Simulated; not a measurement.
**Ag₂HgI₄ from LDA upwards**

The starting cell is an entry of the Crystallography Open Database (1955):

```xyz
7
Lattice="-3.1585 3.1585 6.3165 3.1585 -3.1585 6.3165 3.1585 3.1585 -6.3165" Properties=species:S:1:pos:R:3 pbc="T T T"
Ag    0.0000    0.0000    6.3165
Ag    0.0000    3.1585    3.1582
Hg    0.0000    0.0000    0.0000
I     1.6424    1.5161    1.6423
I     1.5161    4.6746   -1.6423
I     1.5161    1.6424    7.9588
I     1.6424   -1.5161    4.6742
```

Atoms and cell were relaxed at zero pressure with plane-wave PAW DFT (one set of PAW datasets, made under PBE, for all functionals; 420 eV; 6×6×6 Γ-centred mesh, fermi-dirac occupations of width 0.020 eV; no spin polarisation, no spin-orbit coupling, no dispersion correction), keeping the symmetry (I-4, No. 82).

How do the functionals compare with each other and with the entry?

The relaxed conventional cells:

```json
{"functional": "LDA", "a (Å)": "6.181", "c (Å)": "12.376", "volume (Å³/atom)": "33.78", "formation energy (eV/atom)": "-0.206"}
{"functional": "PBEsol", "a (Å)": "6.304", "c (Å)": "12.626", "volume (Å³/atom)": "35.84", "formation energy (eV/atom)": "-0.241"}
{"functional": "PBE", "a (Å)": "6.537", "c (Å)": "13.118", "volume (Å³/atom)": "40.04", "formation energy (eV/atom)": "-0.298"}
{"functional": "the entry", "a (Å)": "6.317", "c (Å)": "12.633", "volume (Å³/atom)": "36.01", "formation energy (eV/atom)": "–"}
```

LDA gives the smallest volume and PBE the largest, 18.6 % more, the usual order, since LDA overbinds and PBE's gradient terms loosen the lattice. Against the entry's volume: LDA -6.2 %, PBEsol -0.5 %, PBE +11.2 %. No verdict is drawn from this: the entry is old or was flagged in a check, so the entry may be off as well as the functionals. The formation energies span 0.09 eV an atom, lowest under PBE.

Caveats: each relaxation keeps the start's symmetry, so a distorted cell may lie lower; computed cells are at 0 K with fixed nuclei, while the entry holds thermal expansion, often some tenths of a per cent in volume and more in soft crystals; no spin-orbit coupling, which moves formation energies of heavy elements; formation energies are at zero smearing against the elements' usual phases under the same functional, gases as free molecules, uncorrected.

Time and hardware: 4 timed runs behind this (inputs of 7 atoms) needed 96 s to 2.4 min of wall time each, on 2 threads of Intel Xeon Platinum 8488C (Sapphire Rapids). Launch command: `dft run input.yaml --threads 2 --pin off --max-ram 5632MiB --backend cpu --events-out ev --progress --plain --runs-dir out`. The hosts were shared, and the program was a development build.
